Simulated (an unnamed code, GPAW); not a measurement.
Given: the input of a run of GPAW 26.7.0 (ASE script) on SiC (Moissanite 3C). 

Contents of run.py:

```python
from ase import Atoms
from ase.dft.bandgap import bandgap
from ase.io import write
from ase.units import Bohr, GPa
from gpaw import GPAW, PW
from gpaw.elf import elf_from_dft_calculation

atoms = Atoms(['Si', 'C'],
              cell=[[0.0, 2.179, 2.179],
                    [2.179, 0.0, 2.179],
                    [2.179, 2.179, 0.0]],
              scaled_positions=[[0.0, 0.0, 0.0],
                                [0.75, 0.75, 0.75]],
              pbc=True)

calc = GPAW(mode=PW(800),
            xc='PBE',
            kpts={'size': (10, 10, 10), 'gamma': True},
            occupations={'name': 'methfessel-paxton', 'order': 0, 'width': 0.020999999999999998},
            nbands=11,
            convergence={'density': 1e-05, 'energy': 1e-05},
            maxiter=150,
            txt='gpaw.txt')
atoms.calc = calc
energy = atoms.get_potential_energy()
forces = atoms.get_forces()
stress = atoms.get_stress()
calc.write('gs.gpw')
write('result.traj', atoms)
print(f'Energy: {energy:.6f} eV')
print('Forces (eV/A):')
print(forces.round(4))
print('Stress (GPa):', (stress / GPa).round(3))
print('Fermi level:', round(calc.get_fermi_level(), 4), 'eV')
print(f'Gap: {bandgap(calc)[0]:.4f} eV, direct: {bandgap(calc, direct=True)[0]:.4f} eV')

# fields on the real-space grid
write('density.cube', atoms, data=calc.get_pseudo_density() * Bohr**3)
write('potential.cube', atoms, data=calc.get_electrostatic_potential())
write('elf.cube', atoms, data=elf_from_dft_calculation(calc).data)
```

Potentials or basis: GPAW PAW data sets (gpaw-data 1.2.1), pw.

Command:

```sh
$ OMP_NUM_THREADS=1 python run.py
```

**Question.** Translate it to the unnamed code. Potentials or basis there: all-electron LAPW, scalar-relativistic.

**Answer.** As run (cutoffs and basis follow the program's own potentials, and thresholds, step limits or extra output files can differ):

File input.yaml:

```yaml
crystal:
  lattice:
    - [0.0, 2.179, 2.179]
    - [2.179, 0.0, 2.179]
    - [2.179, 2.179, 0.0]
  atoms:
    - { symbol: Si, position: [0.0, 0.0, 0.0] }
    - { symbol: C, position: [0.75, 0.75, 0.75] }
kpoints:
  mp_grid: { grid: [10, 10, 10] }
scf:
  occupations: { method: gaussian, width: 0.021 }
hamiltonian:
  xc: pbe
  pseudopotentials: { kind: all_electron, lapw: { basis_error: 0.001 } }
output:
  forces: true
  stress: true
  eigenvalues: true
```

Potentials or basis: all-electron LAPW, scalar-relativistic.

Run with:

```bash
$ dft run input.yaml --threads 1 --pin off --max-ram 3072MiB --backend cpu --events-out ev --progress --plain --runs-dir out
```

Both were run:

|  | GPAW | unnamed code |
| --- | --- | --- |
| Pressure | 4.5 GPa | 3.3 GPa |

Where the unnamed code's input types no cutoff or centring, it takes its own default and a Γ-centred mesh.

Pressure is positive in compression.

Wall time of the runs with 2 atoms in the input: PBE single point in the unnamed code, 11 s on one thread of Intel Xeon at 2.5 GHz (Skylake/Cascade Lake). The hosts were shared with other jobs. The unnamed code was a development build.
